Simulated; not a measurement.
**Phonon-limited resistivity of Pt2W — the program, plane waves and PAW**

Space group Immm (No. 71), 3 atoms in the cell of the first input below: a = 4.834 Å, b = 4.834 Å, c = 4.834 Å, α = 146.35°, β = 131.52°, γ = 60.31°.

The structure comes from the Materials Project database of computed cells (whether it is a measured phase wasn't checked), relaxed without spin–orbit coupling to zero pressure (pressure 0.0 GPa with this functional, without spin–orbit coupling). Functional: PBE.

Input:

```yaml
crystal:
  lattice:
    - [-1.3990410375, 1.984888351, 4.1799286444]
    - [1.3990410375, -1.984888351, 4.1799286444]
    - [1.3990410375, 1.984888351, -4.1799286444]
  atoms:
    - { symbol: Pt, position: [0.6630321614, 0.6630321614, 0.0] }
    - { symbol: Pt, position: [0.3369678386, 0.3369678386, 0.0] }
    - { symbol: W, position: [0.0, 0.0, 0.0] }
basis:
  ecutwfc: 420
  ecutrho_ratio: 4
kpoints:
  mp_grid: { grid: [14, 14, 14] }
hamiltonian:
  xc: pbe
scf:
  occupations: { method: methfessel_paxton, width: 0.2 }
output: {}
phonons:
  supercell: [2, 2, 2]
  qpath:
    path:
      - [[0.0, 0.0, 0.0], [0.5, 0.5, -0.5], [0.27800678, 0.72199322, -0.27800678]]
      - [[-0.27800678, 0.27800678, 0.27800678], [0.0, 0.0, 0.0], [0.30637343, -0.30637343, 0.30637343]]
      - [[0.69362657, 0.30637343, -0.30637343], [0.5, 0.5, -0.5]]
      - [[0.0, 0.0, 0.0], [0.0, 0.5, 0.0], [0.25, 0.25, 0.25], [0.5, 0.0, 0.0], [0.0, 0.0, 0.0], [0.0, 0.0, 0.5], [0.25, 0.25, 0.25]]
    npoints: 6
  electrical_resistivity: { mesh: [28, 28, 28], temperatures: [50, 100, 200, 300, 500] }
  superconductivity: { mesh: [28, 28, 28], eliashberg_equations: false }
```

```bash
dft run input.yaml --threads 8 --pin off --max-ram 15360MiB --backend cpu --events-out ev --progress --plain --runs-dir out
```

Time: 19 min on 8 threads of Arm Neoverse V2, with other jobs on the host, peak memory 12 GiB.

λ_tr,xx from the finest mesh down: 0.716, 0.694, 0.632. The next coarser mesh moves the resistivity at 300 K by 8 % along the axis that moves most.

The run gives λ_tr,xx = 0.716 and a Drude plasma energy ħω_p,xx = 8.01 eV.

Task: Estimate the resistivity along x at 300 K from the high-temperature formula.

Result: ħ/τ = 2π λ_tr k_B T = 0.1163 eV and ρ = 1/(ε0 ω_p² τ) = 13.48 μΩ cm. The Boltzmann solution gives 10.42 μΩ cm, so the estimate is 29 % high.

```tsv
T (K)	ρ_xx (μΩ cm)	ρ_yy (μΩ cm)	ρ_zz (μΩ cm)	formula, xx	R_H, field along x (10⁻¹¹ m³/C)	R_H, field along y (10⁻¹¹ m³/C)	R_H, field along z (10⁻¹¹ m³/C)
50	0.64	1.38	2.46	2.25	46.3	22.4	40.4
100	2.78	5.88	10.48	4.49	43.7	21.9	36.8
200	6.75	14.32	25.51	8.98	43	21.2	35.7
300	10.42	22.09	39.42	13.48	43	21.1	35.7
500	17.54	36.93	66.24	22.46	43.4	20.9	35.8
```

R_H depends on the direction of the field. At 300 K the next coarser mesh moves R_H by under 1 %.

At 50 K the solution is 0.28 times the linear formula, and at 500 K 0.78 times. The formula is meant for temperatures above the phonon energies and for bands that vary little within k_B T.

Caveats: no spin-orbit coupling, which matters for these elements; not converged in the fine mesh; small supercell, couplings not converged in it.

Conduction is strongly anisotropic, easiest along x and hardest along z at every temperature. The ratios between the axes barely change on heating, which suggests that they come mainly from the Fermi-surface velocities rather than from particular phonons freezing out. Close-packed rows of like atoms run along x, whereas W and Pt alternate along z. The ordering potential therefore probably opens gaps and flattens the d-derived bands along z, though direction-dependent scattering may contribute.

The linear formula fails for two reasons. At 50 K phonons are frozen out and the remaining ones scatter through small angles, so the resistivity falls faster than linearly. By 300 K the ratio to the formula has nearly levelled off at about 0.78, so the remaining gap probably reflects the formula's single relaxation time: the full solution lets long-lived states carry more of the current.

The positive R_H suggests mainly hole-like curvature, but its dependence on field direction rules out reading it as a carrier density. Antisite disorder in a real sample would add resistivity and could weaken the anisotropy.
